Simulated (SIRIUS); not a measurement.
# K2S under changes of volume

One of the cells (34.638 Å³/atom); the others are scaled copies at fixed shape and fractional positions:

```
CELL_PARAMETERS angstrom
0.00000 3.73149 3.73149
3.73149 0.00000 3.73149
3.73149 3.73149 0.00000
ATOMIC_POSITIONS crystal
K 0.25000 0.25000 0.25000
K 0.75000 0.75000 0.75000
S 0.00000 0.00000 0.00000
```

The cell is a database's computed one.

* Program: SIRIUS 7.12.0
* Functional: PBEsol
* Potentials or basis: all-electron FP-LAPW
* Cutoff: 158 eV
* Basis: apw+lo standard
* k mesh: 6 × 6 × 6
* Occupations: fermi-dirac, width 0.05 eV
* Spin: no spin polarisation

```tsv
volume (Å³/atom)	energy over the lowest point (meV/atom)	gap on the mesh (eV)
31.921	1.70	2.42
32.601	0.00	2.37
33.280	?	?
34.638	4.99	2.23
35.317	9.49	2.18
35.997	15.31	2.14
```

Q: What does the run at 33.280 Å³/atom give?

A: Energy over the lowest point 0.05 meV/atom; gap on the mesh 2.32 eV.

Worked out: A Birch-Murnaghan fit of order 3 (a polynomial in V^(-2/3)) to the other rows has its minimum at 32.90 Å³/atom with B0 = V·E''(V) = 19.4 GPa and B' = 3.3. It gives 0.09 meV/atom at 33.280 Å³/atom, against the run's 0.05. A straight line through the other rows of the gap, of slope -2.34 eV per unit of ln V, gives 2.32 eV, against the run's 2.32.

Energies are extrapolated to zero smearing.

A mesh can miss the band edges.

Cost: 6 timed runs behind this (PBEsol equation of state; inputs of 3 atoms) needed 71 to 82 s of wall time each (median 78 s), on one thread of Arm Neoverse V1. The hosts were shared with other jobs, which can slow a run.
